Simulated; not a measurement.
CdI2 (started from an entry of an open crystallographic database), relaxed with r2SCAN+rVV10, was run under altered settings. All numbers are computed, without spin polarisation but where a row says otherwise.

```
Cd I
1.0
     4.24836    0.00000    0.00000
    -2.12418    3.67918    0.00000
     0.00000    0.00000    6.88442
Cd I
1 2
Direct
  0.00000 0.00000 0.00000
  0.33333 0.66667 0.24956
  0.66667 0.33333 0.75044
```

The base run's other keys:
```yaml
kpoints:
  mp_grid: { grid: [6, 6, 2] }
hamiltonian:
  xc: hse06
scf:
  occupations: { method: fixed }
  n_extra_bands: 4
```

It takes 15 iterations with 2093 plane waves at 420 eV and 14 k points, and leaves a mean stress of +0.80 GPa. The gap over this mesh is 3.346 eV.

Outcomes, with energy and stress as changes against the base:
```csv
setting,outcome,ΔF (meV/atom),Δ mean stress (GPa),gap on the mesh (eV),iterations
"PBE hybrid, exx coeff 1.5, omega 0.3 1/Å",refused,–,–,–,–
"PBE hybrid, exx coeff 1.0, omega 0.2078 1/Å",converged,–,-1.7,6.727,21
"PBE hybrid, exx coeff 0.3, omega 0.5 1/Å",converged,–,+0.2,2.965,15
"PBE hybrid, exx coeff 0.75, unscreened",converged,–,-1.5,7.657,23
hamiltonian.dispersion: d4,converged,-334,-1.5,3.346,15
```
A dash marks a value that wasn't obtained or can't be compared. Stress is positive in compression. The base's mesh is coarse for a hybrid, so its own values aren't converged.

- PBE hybrid, exx coeff 1.5, omega 0.3 1/Å. It is rejected at once. Error: invalid value for `hamiltonian.xc.exx.coeff`: must be finite and in (0, 1]; got 1.5
- PBE hybrid, exx coeff 1.0, omega 0.2078 1/Å. That is 100 % exact exchange, screened with ω = 0.2078 1/Å, against HSE06's 25 % screened at 0.208 1/Å. The mean stress moves by -1.7 GPa and the gap on the mesh by +3.382 eV (to 6.727). Totals of different functionals aren't comparable.
- PBE hybrid, exx coeff 0.3, omega 0.5 1/Å. That is 30 % exact exchange, screened with ω = 0.5 1/Å, against HSE06's 25 % screened at 0.208 1/Å. The mean stress moves by +0.2 GPa and the gap on the mesh by -0.381 eV (to 2.965). Totals of different functionals aren't comparable.
- PBE hybrid, exx coeff 0.75, unscreened. That is 75 % exact exchange, at all ranges, against HSE06's 25 % screened at 0.208 1/Å. The mean stress moves by -1.5 GPa and the gap on the mesh by +4.311 eV (to 7.657). Totals of different functionals aren't comparable.
- hamiltonian.dispersion: d4. The free energy moves by -334 meV an atom, the mean stress by -1.5 GPa and the gap on the mesh by 0.000 eV (to 3.346). A pairwise correction adds to energy, forces and stress and leaves the bands alone.

Spin-orbit coupling is left out, which matters wherever the heavy atoms make up the band edges.

The stress of a hybrid is loosely converged in these runs.

The meshes of the hybrids are coarse, so their gaps aren't converged to the digits shown.

Time and hardware: 5 of the runs behind this (inputs of 3 atoms) needed 58 to 77 s of wall time each (median 65 s), on 4 threads (processor not recorded). Among them: HSE06 single point, 65 s. Launch command: `dft run input.yaml --threads 4 --pin off --max-ram 3686MiB --backend cpu --events-out ev --progress --plain --runs-dir out`. The program was a development build.
